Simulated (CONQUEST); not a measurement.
**TaS2: equation of state with PBEsol**

Crystal: TaS2.

```
CELL_PARAMETERS angstrom
3.35000 0.00000 0.00000
0.00000 5.80237 0.00000
0.00000 0.00000 5.86000
ATOMIC_POSITIONS crystal
Ta 0.00000 0.00000 0.00000
Ta 0.50000 0.50000 0.00000
S 0.00000 0.33333 0.25000
S 0.50000 0.83333 0.25000
S 0.00000 0.66667 0.75000
S 0.50000 0.16667 0.75000
```

```yaml
Program: CONQUEST 1.3
Task: equation of state
Functional: PBEsol
Potentials_or_basis: PseudoDojo NC PBEsol, DZP, grid of 32 × 60 × 60 points
k_mesh: 8 × 5 × 5
Occupations: fermi-dirac, width 0.05 eV
Spin: no spin polarisation
Solver: diagonalisation
SCF_tolerance: 1e-06
```

```json
{
 "Equilibrium volume": "19.69 Å³/atom",
 "Bulk modulus at fixed shape and positions": "137 GPa",
 "Pressure derivative of the bulk modulus": "3.9"
}
```

Energy against volume, from the lowest point:
```tsv
volume (Å³/atom)	energy (meV/atom)
17.845	86.93
18.225	52.94
18.605	28.27
18.984	11.46
19.364	2.30
19.744	0.00
20.123	3.73
```

All runs of the series together: 11 min on 1 thread of Intel(R) Xeon(R) Platinum 8375C CPU @ 2.90GHz (Ice Lake), on a shared host.

Caveat: the DZP basis gives volumes some 2 % larger than converged bases do, and moduli off by several per cent; the cell was scaled at fixed shape and fractional positions, which overstates the stiffness of a crystal with free parameters, most of all of layers and chains; this functional lacks dispersion, which binds the layers, so the pressure and a relaxed spacing across them are unreliable; the basis of atomic orbitals isn't converged, which shifts pressures, moduli and gaps. Spin-orbit coupling is left out, which matters for the levels of Ta.
